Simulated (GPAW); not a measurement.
Crystal: TiCo.

```
Co Ti
1.0
     2.98611    0.00000    0.00000
     0.00000    2.98611    0.00000
     0.00000    0.00000    2.98611
Co Ti
1 1
Direct
  0.50000 0.50000 0.50000
  0.00000 0.00000 0.00000
```

The cell comes from a database or a generator and needn't be the stable form of this composition.

| Item | Value |
| --- | --- |
| Program | GPAW 26.7.0 |
| Task | relaxation of cell and atoms |
| Functional | PBEsol |
| Potentials or basis | PAW data sets generated in the run's folder for this functional |
| Cutoff | 600 eV |
| Basis | pw |
| k mesh | 9 × 9 × 9 |
| Occupations | fermi-dirac, width 0.05 eV |
| Spin | collinear spin, ferromagnetic start |
| Starting moments | [2.0, 1.0] μB |

At the start: pressure -8.5 GPa; volume 13.31 Å³/atom.

Task: How do energy, volume and symmetry change on relaxing?

Result: Over 4 steps the energy falls by 13.4 meV/atom and the volume is 12.67 Å³/atom (-4.8 %); space group Pm-3m (No. 221, to 0.05 Å); moment 0.60 μB per cell.

Step by step:
| step | energy change (eV) | largest force (eV/Å) | pressure (GPa) | volume (Å³) |
| --- | --- | --- | --- | --- |
| 1 | 0.0000 | 0.0000 | -8.46 | 26.63 |
| 2 | -0.0157 | 0.0000 | -6.11 | 26.23 |
| 3 | -0.0263 | 0.0000 | 0.46 | 25.27 |
| 4 | -0.0268 | 0.0000 | -0.02 | 25.34 |

Final structure:
```xyz
2
Lattice="2.9371 0.0000 0.0000 0.0000 2.9371 0.0000 0.0000 0.0000 2.9371" Properties=species:S:1:pos:R:3 pbc="T T T"
Co    1.4685    1.4685    1.4685
Ti    0.0000    0.0000    0.0000
```

Caveat: each step starts from the last one's moments, so a moment once lost doesn't come back; the real-space grid changes only in steps as the cell moves.

Time and hardware: the PBEsol cell relaxation behind this (2 atoms in its input) took 7.6 min on one thread of Intel Xeon at 2.5 GHz (Skylake/Cascade Lake). The host was shared with other jobs, which can slow a run.
